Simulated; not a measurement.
**Property card for Al3Cu**

Computed with an electronic-structure code, DFT PBE, scalar-relativistic, plane waves, PAW.

Plane waves to 420 eV, a k mesh through Γ of 16×16×6 on the computed 4-atom cell and Gaussian smearing (0.10 eV); no spin polarisation.

The structure is relaxed at this level of theory with its symmetry kept, and needn't be the ground state of this composition.

Space group P4/mmm (No. 123), tetragonal, a = 2.803 Å, c = 7.676 Å. Around Al on a site of symmetry 4/mmm lie 12 Al at 2.80–2.91 Å; Al on a site of symmetry 4mm is surrounded by 4 Cu at 2.62 Å and 8 Al at 2.80–2.91 Å; around Cu lie 8 Al at 2.62 Å and 4 Cu at 2.80 Å.

```json
{
  "Volume per atom": "15.08 Å³",
  "Formation energy from the elements' standard states (uncorrected)": "-0.089 eV/atom",
  "Kohn–Sham band gap": "none (metal)",
  "Density of states at the Fermi level": "1.2 states/eV per cell",
  "Orbital (Löwdin) character within 0.5 eV of the Fermi level": "Al 3p 60 %, Al 3s 23 %, unprojected 8 %",
  "Bader charge by site (e)": "Al (1 in the cell) 0.03, Al (2 in the cell) 0.53, Cu (1 in the cell) -1.09"
}
```

It was relaxed from a Materials Project cell. Löwdin shares on free-atom orbitals overweight diffuse shells.

Wall times with 4 atoms in the input, where recorded: PBE single point, 49 s; PBE cell relaxation, 49 s. They ran on one thread of Arm Neoverse V2. Each time covers all that its run computed. The hosts were shared, so the times are rough. The program was a development build.
